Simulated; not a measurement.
LuN:

```
Lu N
1.0
     0.00000    2.38300    2.38300
     2.38300    0.00000    2.38300
     2.38300    2.38300    0.00000
Lu N
1 1
Direct
  0.00000 0.00000 0.00000
  0.50000 0.50000 0.50000
```

Base run:

```yaml
Program: an electronic-structure code
Functional: PBE0
Potentials_or_basis: built-in PAW
Cutoff: "420 eV (not typed: the program's choice for these potentials)"
k_mesh: 6 × 6 × 6
Occupations: fermi-dirac, width 0.05 eV
Spin: no spin polarisation
```

Its results: band gap on the k mesh 1.56 eV, indirect (least direct gap 2.31 eV); pressure -0.8 GPa.

Question: The run is repeated on the same cell with these changes: functional from PBE0 to HSE06. What comes out?

Answer: Band gap on the k mesh 0.91 eV, indirect (least direct gap 1.65 eV); pressure -0.9 GPa.

Caveats: spin-orbit coupling is left out, which moves the levels of the heavy elements; the PAW data sets come from PBE, with cores solved anew for the run's functional, which leaves a small shift of forces and pressure; the thresholds are loose for stress.

Wall times with 2 atoms in the input: PBE0 single point, 49 s; HSE06 band structure, 72 s. They ran on one NVIDIA H100 GPU, with 2 threads of AMD EPYC 7R13 (Zen 3). The times give a sense of scale, and aren't a controlled comparison. The hosts were shared, so the times are rough. The program was a development build.
